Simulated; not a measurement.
ScB2: the effect of functional

ScB2:

```
Sc B
1.0
     3.15000    0.00000    0.00000
    -1.57500    2.72798    0.00000
     0.00000    0.00000    3.52000
Sc B
1 2
Direct
  0.00000 0.00000 0.00000
  0.66667 0.33333 0.50000
  0.33333 0.66667 0.50000
```

Alike in all runs:

```yaml
Program: an electronic-structure code
Task: band structure
Potentials_or_basis: all-electron LAPW, scalar-relativistic
Basis_error_allowed: 0.002 eV/atom
k_mesh: 10 × 10 × 8
Occupations: fermi-dirac, width 0.05 eV
Spin: no spin polarisation
```

Task: One run gave: pressure -4.9 GPa. Which functional did it use?
A. LDA
B. PBEsol
C. r2SCAN

Result: B.

```tsv
functional	cutoff	pressure (GPa)
PBEsol	258 eV (chosen from the basis error)	-4.9
LDA	261 eV (chosen from the basis error)	-9.8
r2SCAN	258 eV (chosen from the basis error)	-0.8
```

The runs don't all hold the same shells in valence.

Wall time of the runs with 3 atoms in the input: PBEsol band structure, 8.3 s; LDA band structure, 8.3 s; r2SCAN band structure, 9 s. They ran on 2 threads of Arm Neoverse V1. Each time covers all that its run computed. The hosts were shared, and the program was a development build.
